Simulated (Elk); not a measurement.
Wanted: the native input for an Elk 11.2.3 (patched build) run.

```
Task                                      : band structure
Functional                                : PBE
Potentials or basis                       : APW+lo
rgkmax                                    : 8
k mesh                                    : 7 × 7 × 7
Occupations                               : fermi-dirac, width 0.05 eV
Spin                                      : no spin polarisation
Band path                                 : G-X-W-K-G-L-U-W-L-K
Local orbitals added to the species files : ["K d"]
tasks                                     : [0, 21]
Muffin-tin radii                          : I 2.6, K 2.4 bohr
gmaxvr                                    : 14
lmaxapw                                   : 9
lmaxo                                     : 8
nrmtscf                                   : 1.5
nempty                                    : 8
epspot                                    : 1e-06
epsengy                                   : 1e-05
maxscl                                    : 120
tforce                                    : yes
```

The system is KI.

```
I K
1.0
     0.00000    3.53277    3.53277
     3.53277    0.00000    3.53277
     3.53277    3.53277    0.00000
I K
1 1
Direct
  0.50000 0.50000 0.50000
  0.00000 0.00000 0.00000
```

These files were run (other wordings do the same):

elk.in

```
tasks
  0
  21

xctype
  20

rgkmax
  8.0

gmaxvr
  14.0

lmaxapw
  9

lmaxo
  8

nrmtscf
  1.5

nempty
  8

epspot
  1e-06

epsengy
  1e-05

maxscl
  120

stype
  3

swidth
  0.001837466

tforce
  .true.

plot1d
  10 80
  0.0 0.0 0.0
  0.5 0.0 0.5
  0.5 0.25 0.75
  0.375 0.375 0.75
  0.0 0.0 0.0
  0.5 0.5 0.5
  0.625 0.25 0.625
  0.5 0.25 0.75
  0.5 0.5 0.5
  0.375 0.375 0.75

sppath
  './'

avec
  0.00000000000 6.67597720992 6.67597720992
  6.67597720992 0.00000000000 6.67597720992
  6.67597720992 6.67597720992 0.00000000000

atoms
  2
  'I.in'
  1
  0.5000000000 0.5000000000 0.5000000000   0.000 0.000 0.000
  'K.in'
  1
  0.0000000000 0.0000000000 0.0000000000   0.000 0.000 0.000

ngridk
  7 7 7
```

I.in

```
 'I'                                        : spsymb
 'iodine'                                   : spname
  -53.0000                                  : spzn
   231332.6972                              : spmass
  0.274721E-06    2.6000    38.8784    600    : rminsp, rmt, rmaxsp, nrmt
  17                                        : nstsp
   1   0   1   2.00000  T                   : nsp, lsp, ksp, occsp, spcore
   2   0   1   2.00000  T
   2   1   1   2.00000  T
   2   1   2   4.00000  T
   3   0   1   2.00000  T
   3   1   1   2.00000  T
   3   1   2   4.00000  T
   3   2   2   4.00000  T
   3   2   3   6.00000  T
   4   0   1   2.00000  T
   4   1   1   2.00000  T
   4   1   2   4.00000  T
   4   2   2   4.00000  F
   4   2   3   6.00000  F
   5   0   1   2.00000  F
   5   1   1   2.00000  F
   5   1   2   3.00000  F
   1                                        : apword
    0.1500   0  F                           : apwe0, apwdm, apwve
   0                                        : nlx
   5                                        : nlorb
   0   2                                    : lorbl, lorbord
    0.1500   0  F                           : lorbe0, lorbdm, lorbve
    0.1500   1  F
   1   2                                    : lorbl, lorbord
    0.1500   0  F                           : lorbe0, lorbdm, lorbve
    0.1500   1  F
   2   2                                    : lorbl, lorbord
    0.1500   0  F                           : lorbe0, lorbdm, lorbve
    0.1500   1  F
   2   2                                    : lorbl, lorbord
    0.1500   0  F                           : lorbe0, lorbdm, lorbve
   -1.8184   0  T
   0   2                                    : lorbl, lorbord
    0.1500   0  F                           : lorbe0, lorbdm, lorbve
   -0.6456   0  T
```

K.in

```
 'K'                                        : spsymb
 'potassium'                                : spname
  -19.0000                                  : spzn
   71271.84090                              : spmass
  0.458831E-06    2.4000    60.4167    500    : rminsp, rmt, rmaxsp, nrmt
   8                                        : nstsp
   1   0   1   2.00000  T                   : nsp, lsp, ksp, occsp, spcore
   2   0   1   2.00000  T
   2   1   1   2.00000  T
   2   1   2   4.00000  T
   3   0   1   2.00000  F
   3   1   1   2.00000  F
   3   1   2   4.00000  F
   4   0   1   1.00000  F
   1                                        : apword
    0.1500   0  F                           : apwe0, apwdm, apwve
   0                                        : nlx
  5    : nlorb
   0   2                                    : lorbl, lorbord
    0.1500   0  F                           : lorbe0, lorbdm, lorbve
    0.1500   1  F
   1   2                                    : lorbl, lorbord
    0.1500   0  F                           : lorbe0, lorbdm, lorbve
    0.1500   1  F
   0   2                                    : lorbl, lorbord
    0.1500   0  F                           : lorbe0, lorbdm, lorbve
   -1.2928   0  T
   1   2                                    : lorbl, lorbord
    0.1500   0  F                           : lorbe0, lorbdm, lorbve
   -0.6889   0  T
   2   2
    0.3000   0  F
    0.3000   1  F
```

Potentials or basis: APW+lo.

Command:

```bash
$ OMP_NUM_THREADS=2 elk
```

It gave:

The band gap on the k mesh is 3.98 eV, direct. The band gap along the path is 3.98 eV, direct.

Caveat: spin-orbit coupling is left out, which moves the levels of the heavy elements; some core charge leaks from the spheres.

Run time: 18 s on 2 threads of Arm Neoverse V1, with other jobs on the host, peak memory 0.13 GiB.
